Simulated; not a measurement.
**CrCdF6: which magnetic order is lowest?**

```xyz
16
Lattice="2.5700 1.4838 4.6917 -2.5700 1.4838 4.6917 0.0000 -5.9352 9.3833" Properties=species:S:1:pos:R:3 pbc="T T T"
Cr    0.0000    0.0000    0.0000
Cd    0.0000    0.0000    7.0375
F    -1.0537   -1.4838    8.3277
F     1.8119   -0.1706    8.3277
F    -0.7581    1.6544    8.3277
F     1.0537    1.4838    5.7473
F    -1.8118    0.1706    5.7473
F     0.7581   -1.6544    5.7473
Cr    0.0000   -2.9676    4.6917
Cd    0.0000   -2.9676   11.7292
F    -1.0537   -4.4514   13.0194
F     1.8119   -3.1382   13.0194
F    -0.7581   -1.3132   13.0194
F     1.0537   -1.4838   10.4390
F    -1.8118   -2.7969   10.4390
F     0.7581   -4.6220   10.4390
```

Method: r2SCAN, PAW datasets, plane waves to 500 eV, 5×5×3 Γ-centred mesh, fermi-dirac occupations of width 0.050 eV. The atoms are fixed and numbered as listed; spin is collinear, without spin-orbit coupling.

The cycle has several fixed points for this cell. Moments (μB):

| state | Cr1 | Cr9 | other atoms together | size of the net moment a cell |
| --- | --- | --- | --- | --- |
| A | 1.64 | -1.64 | 0.00 | 0.00 |
| B | 0.00 | 0.00 | 0.00 | 0.00 |
| C | 1.65 | 1.65 | 0.07 | 4.00 |

Site moments are taken in small spheres that don't touch (radius about 0.4 of the atom's shortest bond), so those of the magnetic atoms read low, and they needn't add up to the net moment. State B was run without spin polarisation.

Which state has the lowest energy at zero smearing, and how far up are the others?

State C (parallel moments) comes first by a margin too small to trust; A (antiparallel, compensated) is level with it, B (without moments) lies 214 meV above it, all counted an atom of the cell. The two lowest differ by only 0.4 meV for each atom with a column above, which mesh or functional could overturn.

Which states have a gap on the mesh, and what pressure does each exert on this cell?

A: gap 0.79 eV, -2.6 GPa; B: no gap, -3.3 GPa; C: gap 0.70 eV, -2.6 GPa (positive in compression).

How much does the cell gain by forming moments?

214 meV an atom of the cell, or 1716 meV for each Cr atom, against state B, which has none. A run without spin would miss this and give wrong energies and forces. That state isn't the paramagnet, which keeps its moments, so this is no ordering energy.

The cell is that of a Crystallography Open Database entry, unchanged but doubled along one cell vector so that moments can oppose.

Caveats: only orders that fit this cell and collinear spins were tried, so the true order may need a larger cell or canted moments; atoms and cell are not relaxed, and each state would relax in its own way; semilocal functionals without U often misplace the states of 3d oxides, halides and chalcogenides; the k mesh is coarse, so differences of a few meV are uncertain where a state is a metal; one start a pattern, so a lower state of the same pattern may exist; the nearest magnetic atoms form triangles, which frustrates antiparallel coupling, so the true order may be non-collinear or need another cell.
